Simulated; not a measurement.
VS2:

```
CELL_PARAMETERS angstrom
3.26967 0.00000 0.00000
-1.63483 2.83161 0.00000
0.00000 0.00000 5.93307
ATOMIC_POSITIONS crystal
V 0.00000 0.00000 0.00000
S 0.33333 0.66667 0.23938
S 0.66667 0.33333 0.76062
```

The cell is a database's computed one.

| Property | Result |
| --- | --- |
| Program | unnamed code |
| Task | single point |
| Functional | PBE |
| Potentials or basis | built-in PAW |
| Cutoff | 420 eV (not typed: the program's choice for these potentials) |
| k mesh | 9 × 9 × 5 |
| Occupations | fermi-dirac, width 0.05 eV |
| Spin | collinear spin, ferromagnetic start |
| Starting moments | [2.0, 0.0, 0.0] μB |

On this cell: pressure -0.7 GPa; largest force 0.159 eV/Å; net moment 0.70 μB per cell; site moments V +0.65; S -0.03 μB; band gap on the k mesh none (metal or under the smearing width).

The same run follows on a disturbed copy (atoms moved at random, drawn with an rms of 0.05 Å):

```
CELL_PARAMETERS angstrom
3.26967 0.00000 0.00000
-1.63483 2.83161 0.00000
0.00000 0.00000 5.93307
ATOMIC_POSITIONS crystal
V 0.00579 0.00576 0.00531
S 0.35101 0.67470 0.24397
S 0.68449 0.34640 0.74826
```

What does the disturbed cell give?

The energy (extrapolated to zero smearing) moves by +14.4 meV/atom; pressure -3.9 GPa; largest force 0.934 eV/Å; net moment 0.70 μB per cell; site moments V +0.65; S -0.03, -0.05 μB; band gap on the k mesh none (metal or under the smearing width).

Forces on the atoms (eV/Å):
```
V    0.079  0.022 -0.834
S   -0.089  0.018 -0.099
S    0.011 -0.040  0.933
```

Stress tensor (GPa, compression positive):
```
-4.26  0.19 -0.41
 0.19 -4.28  0.24
-0.41  0.24 -3.20
```

Caveats: this functional lacks dispersion, which binds the layers, so the pressure and a relaxed spacing across them are unreliable (some runs).

Of two timed runs behind this (PBE single point; inputs of 3 atoms), the shorter took 16 s of wall time and the longer 1.8 min, on one thread of Intel Xeon at 2.3 GHz. Launch command: `dft run input.yaml --threads 1 --pin off --max-ram 3584MiB --backend cpu --events-out ev --progress --plain --runs-dir out`. The hosts were shared, and the program was a development build.
